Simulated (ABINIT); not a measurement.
The system is Al2O3.

```
CELL_PARAMETERS angstrom
2.88432 0.00000 0.00000
-1.44216 2.49790 0.00000
0.00000 0.00000 9.33675
ATOMIC_POSITIONS crystal
Al 0.00000 0.00000 0.85001
Al 0.00000 0.00000 0.14999
O 0.33333 0.66667 0.77768
O 0.66667 0.33333 0.00000
O 0.33333 0.66667 0.22232
```

Measurements of this composition are mostly on another form, of space group No. 167.

* Program: ABINIT 10.8.3 (patched build)
* Task: single point
* Functional: PBE
* Potentials or basis: JTH PAW PBE v2.0
* Cutoff: 626 eV
* k mesh: 11 × 11 × 3
* Occupations: fermi-dirac, width 0.05 eV
* Spin: no spin polarisation

On this cell: pressure 0.3 GPa; largest force 0.069 eV/Å; band gap on the k mesh 4.76 eV, indirect (least direct gap 5.00 eV).

The same run follows on a disturbed copy (atoms moved at random, drawn with an rms of 0.05 Å):

```
Al O
1.0
     2.88432    0.00000    0.00000
    -1.44216    2.49790    0.00000
     0.00000    0.00000    9.33675
Al O
2 3
Direct
  0.99017 0.99557 0.85596
  0.00316 0.00950 0.14878
  0.31498 0.66787 0.78087
  0.65966 0.33433 0.99809
  0.34101 0.67740 0.22111
```

Q: What does the disturbed cell give?

A: The energy moves by +9.3 meV/atom; pressure 1.1 GPa; largest force 1.236 eV/Å; band gap on the k mesh 4.58 eV, indirect (least direct gap 4.84 eV).

Forces on the atoms (eV/Å):
```
Al  -0.552  0.224 -1.083
Al   0.214  0.085  0.291
O    0.594 -0.248  0.172
O   -0.019  0.036  0.649
O   -0.238 -0.098 -0.030
```

Stress tensor (GPa, compression positive):
```
 0.37 -0.60 -1.61
-0.60 -0.13  0.31
-1.61  0.31  3.20
```

Caveats: an odd mesh through Γ misses points on the zone boundary, where band edges often lie.

Run times: of two timed runs behind this (PBE single point; inputs of 5 atoms), the shorter needed 79 s of wall time and the longer 6.7 min, on one thread of Intel Xeon Platinum 8259CL (Skylake/Cascade Lake). Launch command: `abinit run.abi > log 2>&1`. The hosts were shared, so the times are rough.
